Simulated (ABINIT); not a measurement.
# BiO: single point with PBE

BiO:

```
CELL_PARAMETERS angstrom
1.99990 1.15464 3.12233
-1.99990 1.15464 3.12233
0.00000 -2.30928 3.12233
ATOMIC_POSITIONS crystal
Bi 0.01275 0.01341 0.99617
O 0.26991 0.27340 0.26041
```

The cell comes from a database or a generator and needn't be the stable form of this composition.

The cell isn't the ideal one: atoms moved at random, drawn with an rms of 0.05 Å.

| Quantity | Value |
| --- | --- |
| Program | ABINIT 10.8.3 (patched build) |
| Task | single point |
| Functional | PBE |
| Potentials or basis | JTH PAW PBE v2.0 |
| Cutoff | 626 eV |
| k mesh | 8 × 8 × 8 |
| Occupations | fermi-dirac, width 0.05 eV |
| Spin | no spin polarisation |
| Fine-grid cutoff | 1224.51 eV |

```
Pressure                                              : 0.1 GPa
Largest force                                         : 0.022 eV/Å
Band gap on the k mesh                                : none (metal or under the smearing width)
Valence electrons inside the program's atomic spheres : Bi 12.03; O 4.46
```

Forces in eV/Å, atoms in the order of the input:
```
Bi  -0.005 -0.015  0.016
O    0.005  0.015 -0.016
```

Stress tensor (GPa, compression positive):
```
 0.04 -0.03 -0.05
-0.03  0.20 -0.11
-0.05 -0.11  0.12
```

Levels at points of the mesh, in eV from the Fermi level:
| k point | band 8 | band 9 | band 10 | band 11 | band 12 | band 13 |
| --- | --- | --- | --- | --- | --- | --- |
| (0.00, 0.00, 0.00) | -4.40 | -4.35 | -4.12 | 2.05 | 2.11 | 2.38 |
| (0.50, 0.00, 0.00) | -4.92 | -4.71 | -4.60 | 0.17 | 2.45 | 2.81 |
| (0.00, 0.50, 0.00) | -4.90 | -4.69 | -4.59 | 0.17 | 2.46 | 2.81 |
| (0.50, 0.50, 0.00) | -5.74 | -5.49 | -2.75 | -2.02 | 3.13 | 3.18 |
| (0.00, 0.00, 0.50) | -4.88 | -4.67 | -4.58 | 0.18 | 2.50 | 2.78 |
| (0.50, 0.00, 0.50) | -5.76 | -5.47 | -2.77 | -1.99 | 3.15 | 3.18 |
| (0.00, 0.50, 0.50) | -5.77 | -5.46 | -2.79 | -1.97 | 3.15 | 3.18 |
| (0.50, 0.50, 0.50) | -5.17 | -4.94 | -4.87 | 0.38 | 2.21 | 2.33 |

Wall time 4 min on 1 thread of Arm Neoverse V2, on a shared host, peak memory 0.3 GiB.

Caveat: spin-orbit coupling is left out, which moves the levels of the heavy elements; an odd number of electrons without spin polarisation forces a metal; a magnetic or distorted state may lie lower.
